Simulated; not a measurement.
LiPb under changes of volume

One of the cells (21.844 Å³/atom); the others are scaled copies at fixed shape and fractional positions:

```xyz
2
Lattice="3.5220 0.0000 0.0000 0.0000 3.5220 0.0000 0.0000 0.0000 3.5220" Properties=species:S:1:pos:R:3 pbc="T T T"
Pb    0.0000    0.0000    0.0000
Li    1.7610    1.7610    1.7610
```

```yaml
Program: an electronic-structure code
Functional: PBE
Potentials_or_basis: all-electron LAPW, scalar-relativistic
Cutoff: 164 eV (chosen from the basis error)
Basis_error_allowed: 0.0005 eV/atom
k_mesh: 8 × 8 × 8
Occupations: fermi-dirac, width 0.05 eV
Spin: no spin polarisation
```

```csv
volume (Å³/atom),energy over the lowest point (meV/atom),pressure (GPa)
20.534,27.73,4.2
20.971,17.58,3.3
21.407,9.95,2.4
21.844,4.61,1.6
22.281,?,?
22.718,0.00,0.2
23.155,0.35,-0.4
```

Question: What does the run at 22.281 Å³/atom give?

Answer: Energy over the lowest point 1.36 meV/atom; pressure 0.8 GPa.

Worked out: A Birch-Murnaghan fit of order 3 (a polynomial in V^(-2/3)) to the other rows has its minimum at 22.84 Å³/atom with B0 = V·E''(V) = 32 GPa and B' = 4.0. It gives 1.36 meV/atom at 22.281 Å³/atom, against the run's 1.36, and -dE/dV = 0.8 GPa, against 0.8.

Energies are extrapolated to zero smearing.

Run times: 7 timed runs behind this (PBE single point; inputs of 2 atoms) took 4.7 to 5 s of wall time each (median 4.9 s), on one thread of Arm Neoverse V2. Launch command: `dft run input.yaml --threads 1 --pin off --max-ram 3072MiB --backend cpu --events-out ev --progress --plain --runs-dir out`. The hosts were shared, and the program was a development build.
